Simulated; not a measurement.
## Spin spirals in MnRh (Pm-3m)

Geometry: a structure as deposited in COD; nothing is relaxed.

Functional, mesh and filling: PBE, 12×12×12 k mesh, Fermi–Dirac smearing of 0.05 eV. PAW means the program on its default frozen-core files; LAPW is all-electron LAPW. Site moments are integrated in spheres about the atoms, whose radii differ between the methods.

The reference run was typed so:

```yaml
crystal:
  lattice:
    - [3.044, 0.0, 0.0]
    - [0.0, 3.044, 0.0]
    - [0.0, 0.0, 3.044]
  atoms:
    - { symbol: Mn, position: [0.0, 0.0, 0.0], spin: 3.5, spin_axis: [1.0, 0.0, 0.0] }
    - { symbol: Rh, position: [0.5, 0.5, 0.5], spin: 0.5, spin_axis: [1.0, 0.0, 0.0] }
magnetization:
  noncollinear: true
  spin_spiral: { q: [0.0, 0.0, 0.0] }
kpoints:
  mp_grid: { grid: [12, 12, 12] }
scf:
  occupations: { method: fermi_dirac, width: 0.05 }
  lower_state_search: "off"
hamiltonian:
  xc: pbe
  pseudopotentials: { kind: paw }
output:
  eigenvalues: false
```

Command: `dft run input.yaml --threads 2 --pin off --max-ram 5120MiB --backend cpu --events-out ev --progress --plain --runs-dir out`

The input for «spiral at 1 of the way from Γ to M» by LAPW differs from it in these lines, output keys apart:

```diff
-  spin_spiral: { q: [0.0, 0.0, 0.0] }
+  spin_spiral: { q: [0.5, 0.5, 0.0] }
-  pseudopotentials: { kind: paw }
+  pseudopotentials: { kind: all_electron, lapw: { basis_error: 0.001 } }
```

Flat spirals without spin–orbit coupling: moments start in the xy plane and turn about z by q·R from cell to cell, and their directions inside a cell are free. q runs from Γ to M = (0.500, 0.500, 0.000) in reciprocal cell vectors. Energies count from each method's run at q = 0. Each q is a vector of the k mesh, and the mesh is shifted by q/2 where needed, so that both spin components are sampled on the same points as at q = 0. In the program a GGA is taken by the program's default for non-collinear spins.

Where along the line is the energy lowest?

q = 0 is the lowest point of the line, so the state at q = 0 is stable against these spirals.
```csv
fraction of Γ–M,|q| (1/Å),ΔF PAW (meV/cell),ΔF LAPW (meV/cell),"largest moment, PAW (μB)"
0.000,0.000,0.0,0.0,3.47
0.167,0.243,+10.5,–,3.50
0.333,0.487,+15.8,–,3.55
0.500,0.730,+16.6,+17.9,3.58
0.667,0.973,+4.7,–,3.57
0.833,1.216,+3.6,–,3.57
1.000,1.460,+11.1,+12.8,3.57
```

A further pair of PAW runs: spiral at 0.167 of the way from Γ to M, mesh halved and not shifted, against the same at q = 0. What is the energy difference?

+6.0 meV/cell, with a largest moment of 3.50 μB. The halved mesh isn't converged.

The runs typed with the search for lower states off end where their start leads. These are results for the start and cell typed. The real compound can order otherwise, in a larger cell, or not at all, since semilocal functionals at zero temperature often overstate magnetism.

Cost: 12 timed runs behind this (inputs of 2 atoms) took 4.9 s to 7.5 min of wall time each (median 74 s), on 2 threads of Arm Neoverse V2. The hosts were shared, and the program was a development build.
